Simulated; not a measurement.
A plane-wave DFT run (scalar-relativistic PAW potentials unless the input names others): input and command.

```yaml
crystal:
  lattice:
    - [0.0, 2.0228584855, 2.0228584855]
    - [2.0228584855, 0.0, 2.0228584855]
    - [2.0228584855, 2.0228584855, 0.0]
  atoms:
    - { symbol: ZNx, position: [0.0, 0.0, 0.0] }
basis:
  ecutwfc: 420
kpoints:
  mp_grid: { grid: [18, 18, 18] }
hamiltonian:
  xc: pbesol
scf:
  occupations: { method: gaussian, width: 0.1 }
  max_iter: 100
output:
  forces: true
  eigenvalues: true
  stress: true
```

```bash
dft run input.yaml --threads 1 --pin off --max-ram 1331MiB --backend cpu --events-out ev --progress --plain --runs-dir out
```

Task: What will the program do with this input?

Result: The program refuses it, because of an unknown element (crystal.atoms[0].symbol: "Zn" → "ZNx"). With the sound run's settings it is accepted.

Abridged log:
```
Error: YAML parse error: error: line 7 column 17: `ZNx` is not an element symbol (H … Og, case-exact)
 --> <input>:7:17
  |
5 |     - [2.0228584855, 2.0228584855, 0.0]
6 |   atoms:
7 |     - { symbol: ZNx, position: [0.0, 0.0, 0.0] }
  |                 ^ `ZNx` is not an element symbol (H … Og, case-exact)
8 | basis:
9 |   ecutwfc: 420
  |
```